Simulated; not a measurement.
# Ba$_{2}$NF: where the heat goes in a short trajectory

Computed with an electronic-structure code, DFT PBEsol, scalar-relativistic, plane waves, PAW. Cutoff 420 eV, shifted (0.5, 0.5, 0.5 steps) 2×2×2 k-points, Fermi–Dirac smearing of 0.02 eV. The mesh is coarse. No spin polarisation.

16 atoms start on the lattice sites below (V = 383.8 Å³, 1.00 times the source cell's; static pressure -3.34 GPa, largest force component 0.18 eV/Å) with velocities drawn for 200 K; Nosé–Hoover thermostat aiming at the same temperature, fixed cell, 43 steps of 4 fs.

```
Ba N F
1.0
     2.87041    2.87041   -5.82221
     2.87041    2.87041    5.82221
     5.74082   -5.74082    0.00000
Ba N F
8 4 4
Direct
  0.23092 0.76908 0.00000
  0.73092 0.26908 0.50000
  0.76908 0.23092 0.00000
  0.26908 0.73092 0.50000
  0.76908 0.73092 0.75000
  0.26908 0.23092 0.25000
  0.23092 0.26908 0.75000
  0.73092 0.76908 0.25000
  0.00000 0.00000 0.00000
  0.50000 0.50000 0.50000
  0.00000 0.50000 0.75000
  0.50000 0.00000 0.25000
  0.50000 0.50000 0.00000
  0.00000 0.00000 0.50000
  0.00000 0.50000 0.25000
  0.50000 0.00000 0.75000
```

| t (fs) | T (K) | kinetic energy (meV/atom) | potential energy over the first frame (meV/atom) | P with the kinetic part (GPa) |
| --- | --- | --- | --- | --- |
| 0.0 | 200 | 24.2 | 0.0 | -3.22 |
| 12.0 | 175 | 21.2 | 3.1 | -3.19 |
| 24.0 | 128 | 15.6 | 8.8 | -3.10 |
| 36.0 | 103 | 12.5 | 12.1 | -3.00 |
| 48.0 | 101 | 12.2 | 12.7 | -2.92 |
| 60.0 | 98 | 11.9 | 13.6 | -2.86 |
| 72.0 | 96 | 11.6 | 14.6 | -2.79 |
| 84.0 | 118 | 14.3 | 12.9 | -2.73 |
| 96.0 | 167 | 20.2 | 8.4 | -2.62 |
| 108.0 | 208 | 25.3 | 5.2 | -2.45 |
| 120.0 | 206 | 24.9 | 7.3 | -2.19 |
| 132.0 | 169 | 20.4 | 13.0 | -1.92 |
| 144.0 | 144 | 17.4 | 16.8 | -1.71 |
| 156.0 | 142 | 17.2 | 17.8 | -1.56 |
| 168.0 | 139 | 16.9 | 18.7 | -1.43 |

T counts 3N − 3 degrees of freedom. Means over every step of the second half, not only the rows shown: T = 166 K, kinetic energy 20.1 meV/atom, potential energy 12.5 meV/atom, P = -2.02 GPa.

Q: Does the potential energy follow equipartition for harmonic vibrations?

A: In a harmonic crystal each vibration holds as much potential as kinetic energy on average, here 20.1 meV/atom. The run has 12.5, a ratio of 0.62. The deficit can mean that slow modes haven't yet taken up their share, that the thermostat is still feeding kinetic energy, or that the atoms found a lower arrangement than the start. The time step adds a little: a Verlet scheme lowers a mode's mean kinetic energy against its potential energy by the factor 1 − (ωΔt)²/4. So short a run gives a rough mean. T is still well under the temperature that the thermostat aims for.

Q: Split the rise of pressure into the kinetic part and the rest. Can a thermal Grüneisen parameter be estimated?

A: The program counts the kinetic part as N k_B T/V = 0.10 GPa. The pressure lies 1.32 GPa over the static one in all, so the forces add 1.22 GPa. The potential energy lies far under its harmonic share, so slow or unstable modes may dominate and no γ is drawn.

Wall time of the runs with 16 atoms in the input: PBEsol single point, 2.1 s; PBEsol dynamics run, 50 s. They ran on 4 threads (processor not recorded). Launch command: `dft run input.yaml --threads 4 --pin off --max-ram 5120MiB --backend cpu --events-out ev --progress --plain --runs-dir out`. Each time covers all that its run computed. The program was a development build.
